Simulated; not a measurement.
LaC2:

```
La C
1.0
    -1.96700    1.96700    3.28600
     1.96700   -1.96700    3.28600
     1.96700    1.96700   -3.28600
La C
1 2
Direct
  0.00000 0.00000 0.00000
  0.59700 0.59700 0.00000
  0.40300 0.40300 0.00000
```

Below is the output of the program for this cell. Logs are shortened: lines on timing, memory, paths and dates and some standing lists are left out, and cuts for length are marked.

```text
Warning: RAYON_NUM_THREADS=2 ignored (pool sized by the plan → 2); use --threads N
Engine: dft, x86_64-unknown-linux-gnu
Pseudopotentials: kind: paw
Pseudopotential: La, paw, valence charge 11, recommended cutoff 420 eV (normal), La.paw
Pseudopotential: C, paw, valence charge 4, recommended cutoff 420 eV (normal), C.paw
Functional definition: PBE
  parameter kappa = 0.804
  parameter beta = 0.06672455060314922
  exchange = pbe_x(kappa = kappa, mu = beta*pi^2/3)
  correlation = pbe_c(beta = beta)
Crystal: 3 atoms, lattice volume = 50.855 Å³
Basis set: ecut = 420 eV, 1007 PW (Γ), exchange–correlation on 60×60×60 points (8 copies of the dense FFT grid, shifted against one another)
Bands: 14, of which v1, the nominal top of the filled ones, is band 10 counted from 1 (9 counted from 0)
Symmetry: 16 space group operations
Space group: I4/mmm (ITA 139), of the structure as read, at distance tolerance 3.7e-5 Å
k-points: 102 of 1000
Non-local potential: La, projectors of the file, l = 0: 3, l = 1: 2, l = 2: 2, l = 3: 3
Non-local potential: C, projectors of the file, l = 0: 2, l = 1: 2, l = 2: 1
PAW form: soft (Blöchl's): semilocal exchange-correlation on the pseudo side does not see the compensation charge
PAW one-centre angular grid: La, 590 points (default); XC on 64 Gauss nodes
PAW one-centre angular grid: C, 110 points (default); XC on 64 Gauss nodes
Initial density: superposition of atomic densities (neutral atoms: chi_scale 0, normalization atom), corrected by the library's trained network
Initial wavefunctions: pseudopotential atomic-orbital guess
Functional: x = pbe(κ = 0.804, μ = 0.2195149727645171), c = pbe(β = 0.06672455060314922)
SCF iter   1: F=—  HF=-6752.451233 eV  |F-HF|=—  |Δ(HF+E_count)|=         —  Δρ=2.65e-3  dr2=6.30e-3  ethr=1.77e-3  ⟨swp⟩=4.3  Hψ=6770  notcnv=0
preconditioner: auto → Kerker (q_TF=auto, 2.315 Å⁻¹)  [metal: Δε(μ)=0.012 eV  Ē_g=11.378 eV  σ=0.050 eV  W_gap=0.14  n_scr=14 (ndim 8)  ℏωp=21.5 eV  f_vac=0.000  D(μ)=1.61/eV (n_scr^D=14)]
SCF iter   2: F=—  HF=-6752.451511 eV  |F-HF|=—  |Δ(HF+E_count)|=   2.78e-4  Δρ=1.25e-3  dr2=1.17e-3  ethr=3.31e-5  ⟨swp⟩=2.6  Hψ=3405  notcnv=0  defer=36
SCF iter   3: F=—  HF=-6752.452180 eV  |F-HF|=—  |Δ(HF+E_count)|=   6.69e-4  Δρ=4.66e-4  dr2=1.23e-4  ethr=6.18e-6  ⟨swp⟩=2.0  Hψ=2046  notcnv=0  defer=36
SCF iter   4: F=—  HF=-6752.452215 eV  |F-HF|=—  |Δ(HF+E_count)|=   3.46e-5  Δρ=8.51e-5  dr2=4.15e-6  ethr=6.49e-7  ⟨swp⟩=2.5  Hψ=2268  notcnv=0  defer=36
SCF iter   5: F=—  HF=-6752.452216 eV  |F-HF|=—  |Δ(HF+E_count)|=   7.90e-7  Δρ=2.53e-5  dr2=4.27e-7  ethr=2.18e-8  ⟨swp⟩=2.5  Hψ=2205  notcnv=0  defer=36
SCF iter   6: F=-6752.452216 eV  HF=-6752.452216 eV  |F-HF|=9.99e-9  |Δ(HF+E_count)|=   1.91e-7  Δρ=6.18e-6  dr2=2.37e-8  ethr=5.26e-10  ⟨swp⟩=7.1  Hψ=7104  notcnv=0
SCF 1 converged in 6 iterations: F = -6752.452216 eV  dr2 = 2.37e-8
  greatest PAW one-centre occupation: 0.972 electrons in one spin orbital (limit 2), on the La atom at site 0 (counted from 0), in its partial waves of l = 0
SCF converged after 6 iterations
Free energy (F): -6752.452216 eV
Harris-Foulkes:  -6752.452216 eV  (|F-HF|=9.99e-9)
Internal energy: -6752.450165 eV  (E = F + TS)
E sigma→0 (E₀):  -6752.451191 eV
Entropy (-TS):   -0.002051 eV (-0.684 meV/atom)
Fermi energy:    10.495835 eV
--- Per-component energies (eV) ---
  E_band       = -27.952257
  E_kinetic    = 366.331646
  E_local      = -515.262961  (includes V_loc(G=0)·N_el)
  E_nonlocal   = 152.030711
  E_hartree    = 155.459693
  E_xc         = -234.568229
  E_vxc        = -265.278719  (∫ρ·V_xc dr)
  E_paw        = -5614.690769  (= ΣΔE_a)
  E_vpaw       = -76.691387  (= ΣTr[D̂ρ^β])
  E_aug_tail   = 0.000013  (compensation charges beyond the density's cutoff)
  E_ewald      = -1061.750269
  E_smearing   = -0.002051  (= −TS)
  E_closure    = -0.000000  (closes the sum)
  Σ components = -6752.452216   (vs F -6752.452216, Δ=0.00e0)
--- Forces (eV/Å), atoms counted from 1 ---
  atom   1  La     0.00000000     0.00000000     0.00000000
  atom   2  C      0.00000000     0.00000000     1.26219517
  atom   3  C      0.00000000     0.00000000    -1.26219517
  max |Σ_I F_I| component: 1.39e-17 eV/Å
--- Stress (GPa, compression-positive) ---
        0.888866       0.000000       0.000000
        0.000000       0.888866       0.000000
        0.000000      -0.000000       4.910596
  P = ⅓ Tr σ = 2.2294 GPa (22.294 kbar)
--- Band table (eV; the first three rows and the last of 102) ---
  k-point 0: bands = ["-22.0594", "-5.5922", "-5.5922", "-5.4394", "-4.4164", "5.5076", "5.6510", "7.1745", "7.1745", "10.4333", "10.4333", "11.0329", "12.3090", "12.9050"]
  k-point 1: bands = ["-22.0479", "-5.9169", "-5.6376", "-5.4593", "-4.0396", "5.4284", "5.6647", "6.7175", "7.1324", "10.0911", "10.8338", "11.3852", "12.4746", "12.8809"]
  k-point 2: bands = ["-22.0178", "-6.3163", "-5.7545", "-5.5122", "-3.6203", "5.3060", "5.5528", "6.3788", "7.0944", "9.4319", "11.7276", "12.0923", "12.7039", "12.7380"]
  k-point 101: bands = ["-21.9984", "-6.1527", "-5.7487", "-5.7487", "-4.3375", "5.0229", "7.0016", "7.0016", "7.7325", "9.7878", "12.7031", "12.7191", "12.7559", "12.7559"]
```

**Question.** Write the input and the command behind it.

**Answer.** Single point with PBE, no spin polarisation. The files as run (others can give the same):

input.yaml
```yaml
crystal:
  lattice:
    - [-1.967, 1.967, 3.286]
    - [1.967, -1.967, 3.286]
    - [1.967, 1.967, -3.286]
  atoms:
    - { symbol: La, position: [0.0, 0.0, 0.0] }
    - { symbol: C, position: [0.597, 0.597, 0.0] }
    - { symbol: C, position: [0.403, 0.403, 0.0] }
hamiltonian:
  xc: pbe
  pseudopotentials: { kind: paw }
kpoints:
  mp_grid: { grid: [10, 10, 10] }
scf:
  occupations: { method: gaussian, width: 0.05 }
output:
  forces: true
  stress: true
  eigenvalues: true
```

Potentials or basis: built-in PAW.
Launch:
```sh
$ dft run input.yaml --threads 2 --pin off --max-ram 5632MiB --backend cpu --events-out ev --progress --plain --runs-dir out
```

Caveat: forces of over 1 eV/Å show positions far from the minimum, so gaps and moduli don't describe the material at rest.

Timing: a run of the PBE single point behind this (3 atoms in its input) needed 4.2 s of wall time on 2 threads of AMD EPYC 7R43 (Zen 3), with a peak memory of 0.42 GiB. The host was shared with other jobs. The program was a development build.
